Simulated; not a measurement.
## Stress against strain in SnS2

```yaml
crystal:
  lattice:
    - [3.59830, 0.00000, 0.00000]
    - [-1.79915, 3.11622, 0.00000]
    - [0.00000, 0.00000, 5.49400]
  atoms:
    - { symbol: Sn, position: [0.00000, 0.00000, 0.00000] }
    - { symbol: S, position: [0.66667, 0.33333, 0.26390] }
    - { symbol: S, position: [0.33333, 0.66667, 0.73610] }
```

Atoms are numbered in the order listed.

Structure: COD 7038081, as refined from experiment and not relaxed.

No spin–orbit coupling, which matters for the heavy atoms here.

All numbers below come from DFT, LDA, all-electron LAPW, scalar-relativistic.

Settings: a Γ-centred 8×8×5 k mesh, Fermi–Dirac smearing of 0.01 eV, basis error target 1 meV/atom, no spin polarisation.

The strain is applied along the Cartesian axes of the cell as listed (the other components stay zero). Fractional coordinates are held (clamped ions).

σ is the change of stress from the unstrained cell, whose pressure is 3.49 GPa (positive in compression); in σ tension is positive, so slopes are stress–strain coefficients at that pressure.

Only quantities that a quadratic follows smoothly over the whole series are listed; rougher ones are left out.

```
    εzz  σzz (GPa)  σxx (GPa)
-0.0200      -3.08      -1.69
-0.0100      -1.52      -0.81
 0.0000       0.00       0.00
 0.0200       2.94       1.45
```

Problem. Fit the series and read off the stiffness at zero strain.

Solution. Least-squares fits y = p0 + p1 x + p2 x² to the rows give σzz (GPa): p1 = 150, p2 = -180; σxx (GPa): p1 = 78.5, p2 = -300. So C33 = 150 GPa and C13 = 78 GPa, for these axes.

Problem. One run, at εzz = 0.0100, is withheld. Predict its row.

Solution. The fits give 1.49, 0.76; the run gave 1.49, 0.75.

Run times: 5 timed runs behind this (inputs of 3 atoms) took 14 to 28 s of wall time each (median 24 s), on one thread of Intel Xeon 6975P-C (Granite Rapids) or Intel Xeon Platinum 8488C (Sapphire Rapids). Launch command: `dft run input.yaml --threads 1 --pin off --max-ram 4096MiB --backend cpu --events-out ev --progress --plain --runs-dir out`. The hosts were shared, and the program was a development build.
